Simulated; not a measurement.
**CoO: the effect of functional**

The system is CoO.

```
Co O
1.0
     1.52528    0.88062    2.47203
    -1.52528    0.88062    2.47203
     0.00000   -1.76124    2.47203
Co O
1 1
Direct
  0.00000 0.00000 0.00000
  0.50000 0.50000 0.50000
```

The cell is a database's computed one.

The cell isn't the ideal one: volume scaled by 1.04.

Alike in all runs:

- Program: an electronic-structure code
- Task: single point
- Potentials or basis: all-electron LAPW, scalar-relativistic
- Cutoff: 352 eV (chosen from the basis error)
- Basis error allowed: 0.001 eV/atom
- k mesh: 11 × 11 × 11
- Occupations: fermi-dirac, width 0.05 eV
- Spin: collinear spin, ferromagnetic start
- Starting moments: [2.0, 0.0] μB

```tsv
functional	gap on the mesh (eV)	pressure (GPa)	moment (μB)
LDA	none	-22.6	2.95
PBEsol	?	?	?
r2SCAN	0.66	-6.9	3.00
```

Q: What does the run with functional PBEsol give?

A: gap on the mesh none; pressure -15.0 GPa; moment 2.99 μB.

Caveats: a cell with one magnetic atom can't hold antiferromagnetic order, which such compounds often take; semilocal functionals often make such compounds metallic where correlation or magnetic order opens a gap, which also shifts bond lengths (some runs); an odd mesh through Γ misses points on the zone boundary, where band edges often lie (some runs).

A gap of «none» marks a metal or a gap under the smearing width.

Wall time of the runs with 2 atoms in the input: LDA single point, 35 s; PBEsol single point, 38 s; r2SCAN single point, 65 s. They ran on 2 threads of AMD EPYC 7R43 (Zen 3). Launch command: `dft run input.yaml --threads 2 --pin off --max-ram 6144MiB --backend cpu --events-out ev --progress --plain --runs-dir out`. Each time covers all that its run computed. The hosts were shared, and the program was a development build.
